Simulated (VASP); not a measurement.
The system is SrMg3.

```xyz
4
Lattice="3.4819 0.0000 0.0000 0.0000 5.4448 0.0000 0.0000 0.0000 6.3034" Properties=species:S:1:pos:R:3 pbc="T T T"
Sr    1.7410    0.0000    1.0195
Mg    1.7410    2.7224    5.0966
Mg    0.0000    2.7224    2.3536
Mg    0.0000    0.0000    4.1371
```

The cell comes from a database or a generator and needn't be the stable form of this composition.

```yaml
Program: VASP 6.6.1
Task: relaxation of cell and atoms
Functional: PBE
Potentials_or_basis: VASP PAW PBE potentials, release 64 (Sr_sv, Mg)
Cutoff: 600 eV
k_mesh: 6 × 4 × 3
Occupations: fermi-dirac, width 0.05 eV
Spin: no spin polarisation
```

At the start: pressure 0.2 GPa; volume 29.88 Å³/atom.

**Question.** How do energy, volume and symmetry change on relaxing?

**Answer.** Over 12 steps the energy falls by 9.1 meV/atom and the volume is 30.54 Å³/atom (+2.2 %); space group Pmm2 (No. 25, to 0.05 Å).

Step by step:
```
step  energy change (eV)  largest force (eV/Å)  pressure (GPa)  volume (Å³)
   1              0.0000                0.0877            0.19       119.50
   2             -0.0107                0.0753            0.10       120.12
   3             -0.0267                0.1264           -0.12       121.92
   4             -0.0267                0.1311           -0.13       122.01
   5             -0.0290                0.1179            0.00       121.47
   6             -0.0306                0.0916            0.26       120.44
   7             -0.0322                0.0758            0.22       120.75
   8             -0.0351                0.0519            0.09       121.70
   9             -0.0354                0.0564            0.03       122.16
  10             -0.0358                0.0402            0.00       122.31
  11             -0.0361                0.0113           -0.08       122.65
  12             -0.0363                0.0096            0.00       122.18
```

Final structure:
```cif
data_structure
_symmetry_space_group_name_H-M 'P 1'
_symmetry_Int_Tables_number 1
_cell_length_a 3.6789
_cell_length_b 5.2878
_cell_length_c 6.2806
_cell_angle_alpha 90.000
_cell_angle_beta 90.000
_cell_angle_gamma 90.000
_cell_volume 122.18
loop_
_atom_site_label
_atom_site_type_symbol
_atom_site_fract_x
_atom_site_fract_y
_atom_site_fract_z
_atom_site_occupancy
Sr1 Sr 0.50000 0.00000 0.16448 1
Mg1 Mg 0.50000 0.50000 0.79397 1
Mg2 Mg 0.00000 0.50000 0.38014 1
Mg3 Mg 0.00000 0.00000 0.66141 1
```

Timing: the PBE cell relaxation behind this (4 atoms in its input) took 4.4 min (wall time) on one MPI rank of Intel Xeon Platinum 8259CL (Skylake/Cascade Lake). Command: `mpirun -np 1 vasp_std > vasp.out`. The host was shared with other jobs, which can slow a run.
